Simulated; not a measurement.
Rb2AgI3: Rb-87 NMR of the central transition

Cell: a Materials Project structure (computed, not necessarily an observed phase), taken as it stands.

Space group Pnma (No. 62); a = 10.3724, b = 4.9326, c = 20.1009 Å.

| site | Wyckoff | site symmetry | x | y | z |
| --- | --- | --- | --- | --- | --- |
| Rb1 | 4c | .m. | 0.4197 | 0.7500 | 0.2119 |
| Rb5 | 4c | .m. | 0.7442 | 0.7500 | 0.5422 |
| Ag | 4c | .m. | 0.8625 | 0.7500 | 0.8638 |
| I13 | 4c | .m. | 0.8144 | 0.7500 | 0.7234 |
| I17 | 4c | .m. | 0.6201 | 0.7500 | 0.9293 |
| I21 | 4c | .m. | 0.5050 | 0.7500 | 0.3973 |

One atom of each set is listed.

Computed with an electronic-structure code: DFT, PBE, plane waves and PAW, scalar-relativistic, 420 eV cutoff, Γ-centred 3×6×2 k-points, Fermi–Dirac smearing 0.02 eV.

Rb-87 has I = 3/2 and Q = 133.5 mb (Pyykkö 2018); at 23.5 T its Larmor frequency is ν₀ = 328.6 MHz. Only the quadrupole interaction is simulated: positions count from each site's isotropic chemical shift, and J coupling is left out, as are shift anisotropy and dipolar coupling, which fast spinning averages.

**Question.** Give C_Q, η, the quadrupolar product P_Q = |C_Q|(1 + η²/3)^½, the second-order isotropic shift and the breadth of the pattern (fast magic-angle spinning) for each Rb site.

**Answer.** 

| site | first shell | C_Q (MHz) | η | P_Q (MHz) | δ_QIS (ppm) | breadth (kHz) |
| --- | --- | --- | --- | --- | --- | --- |
| Rb1 | 7 I at 3.70–3.83 Å | -2.44 | 0.66 | 2.61 | -1.58 | 1.19 |
| Rb5 | 7 I at 3.63–3.94 Å | -5.12 | 0.25 | 5.17 | -6.19 | 4.63 |

δ_QIS = −(ν_Q²/30ν₀²)[I(I+1) − 3/4](1 + η²/3) × 10⁶ ppm with ν_Q = 3|C_Q|/[2I(2I−1)]; it falls as 1/B₀² in ppm, and the breadth as 1/B₀ in kHz.

Without spin–orbit coupling the gradients at and beside I can be off by some per cent, at some sites by more.

Hardware: 1 thread of Arm Neoverse V1 (aarch64; 8 cores open to the job, memory cap 3.0 GiB, no GPU), a shared host with a load of 0.8 a core. Wall time 8 min, CPU time 8 min, peak memory 2.6 GiB.
